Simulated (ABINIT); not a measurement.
**SiRu in ABINIT: the effect of functional**

Crystal: SiRu.

```
Ru Si
1.0
     4.70860    0.00000    0.00000
     0.00000    4.70860    0.00000
     0.00000    0.00000    4.70860
Ru Si
4 4
Cartesian
  0.6093 0.6093 0.6093
  1.7450 4.0993 2.9636
  2.9636 1.7450 4.0993
  4.0993 2.9636 1.7450
  3.9438 3.9438 3.9438
  3.1191 0.7648 1.5895
  1.5895 3.1191 0.7648
  0.7648 1.5895 3.1191
```

The cell comes from a database or a generator and needn't be the stable form of this composition.

Alike in all runs:

| Property | Result |
| --- | --- |
| Program | ABINIT 10.8.3 (patched build) |
| Task | band structure |
| Cutoff | 408 eV |
| k mesh | 6 × 6 × 6 |
| Occupations | fermi-dirac, width 0.05 eV |
| Spin | no spin polarisation |

Q: One run gave: gap on the mesh 0.25 eV; pressure -2.1 GPa; largest force 0.07 eV/Å. Which functional did it use?
A. PBE
B. PBEsol
C. LDA

A: B.

```tsv
functional	potentials or basis	gap on the mesh (eV)	pressure (GPa)	largest force (eV/Å)
PBE	JTH PAW PBE v2.0	0.26	4.4	0.11
LDA	JTH PAW LDA v2.0	0.24	-6.7	0.08
PBEsol	JTH PAW PBE v2.0	0.25	-2.1	0.07
```

Caveats: the PAW data sets were made with another functional, which shifts forces and pressure a little (some runs).

Wall time of the runs with 8 atoms in the input: LDA band structure, 7.3 min; PBE band structure, 9.9 min; PBEsol band structure, 10 min. They ran on one thread of Arm Neoverse V2. Launch command: `abinit run.abi > log 2>&1`. The times give a sense of scale, and aren't a controlled comparison. The hosts were shared, so the times are rough.
